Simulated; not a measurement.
Computed properties of YSi₂Pd₂

```yaml
crystal:
  lattice:
    - [-2.06250, 2.06250, 4.92100]
    - [2.06250, -2.06250, 4.92100]
    - [2.06250, 2.06250, -4.92100]
  atoms:
    - { symbol: Y, position: [0.00000, 0.00000, 0.00000] }
    - { symbol: Si, position: [0.37500, 0.37500, 0.00000] }
    - { symbol: Si, position: [0.62500, 0.62500, 0.00000] }
    - { symbol: Pd, position: [0.75000, 0.25000, 0.50000] }
    - { symbol: Pd, position: [0.25000, 0.75000, 0.50000] }
```

Atoms are numbered in the order listed.

The cell comes from COD entry 1539347, which wasn't checked; take it as a given geometry. Its inner coordinates are ideal values, not refined ones.

Spin polarisation is left out, and whether a magnetic state lies lower isn't shown here.

Levels of theory: DFT, PBE, all-electron LAPW, scalar-relativistic; DFT, PBE, PAW with the program's default frozen-core files, scalar-relativistic.

For LAPW: a Γ-centred 9×9×12 k mesh, Fermi–Dirac smearing of 0.08 eV, basis error target 0.5 meV/atom, no spin polarisation; this mesh doesn't keep the crystal's whole symmetry, which leaves small spurious terms. PAW takes a cutoff of 420 eV at this cell. The runs share mesh, smearing and spin set-up. Values come from LAPW unless marked.

- Band gap: none: with an odd electron count and no spin polarisation the bands can't all be full, a metal in this set-up (spin order or a larger cell could open a gap)
- Pressure at this cell: 5.90 GPa
- Density of states at the Fermi level (0.2 eV bin): 2.60 states/eV per cell
- Löwdin charges (with 0.44 e of the cell spilling out of the atomic basis, so their sizes and signs hang on that basis): Y1 0.25, Si2 -0.66, Pd4 0.75 e
- Largest force: 1.437 eV/Å on Si2
- Volume per atom: 16.75 Å³

Q: Give the computed value. Stress xx, yy, zz (compression positive).

A: 7.14, 7.14, 3.42 GPa.

Q: Bader charges (from the PAW run): what does the calculation give?

A: Y1 +1.68, Si2 +0.08, Pd4 -0.92 e.

Cost: of two timed runs behind this (inputs of 5 atoms), the shorter needed 72 s of wall time and the longer 6.6 min, on 2 threads (processor not recorded). The program was a development build.
